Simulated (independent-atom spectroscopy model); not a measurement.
X-ray fluorescence of CaZn₂N₂

Material: CaZn₂N₂, density 5.36 g/cm³ (from a DFT-relaxed cell). Simulated primary fluorescence of a thick homogeneous sample (Sherman equation, xraylib cascade cross sections); no secondary enhancement or detector response. Only a fixed set of main lines is modelled (Kα, Kβ; from Sc Lℓ, Lη, Lα, Lβ1-4,6,15, Lγ1-3; from Gd Mα and Mβ, which are rough), and Siegbahn partners within 80 eV are merged at their weighted mean. Lines under 1 keV or 0.3 % are left out.

Conditions: 17.479 keV photons, incidence 90°, take-off 30° from the surface.

| energy (keV) | assignment | relative intensity | depth (μm) |
| --- | --- | --- | --- |
| 3.690 | Ca Kα1,2 | 0.83 | 2.5 |
| 8.631 | Zn Kα1,2 | 100.0 | 12 |
| 9.572 | Zn Kβ1,3 | 16.8 | 14 |

The depth is the 1/e sampling depth of each line in this geometry.

Question: How do the shares of the listed intensity compare with the atomic fractions?

Answer: Zn: 99.3 % of the intensity, 40.0 % of the atoms; Ca: 0.7 % of the intensity, 20.0 % of the atoms. Excitation, fluorescence yield and absorption in the matrix differ from line to line. No peak is listed for N (not excited, outside the range or under the cut).
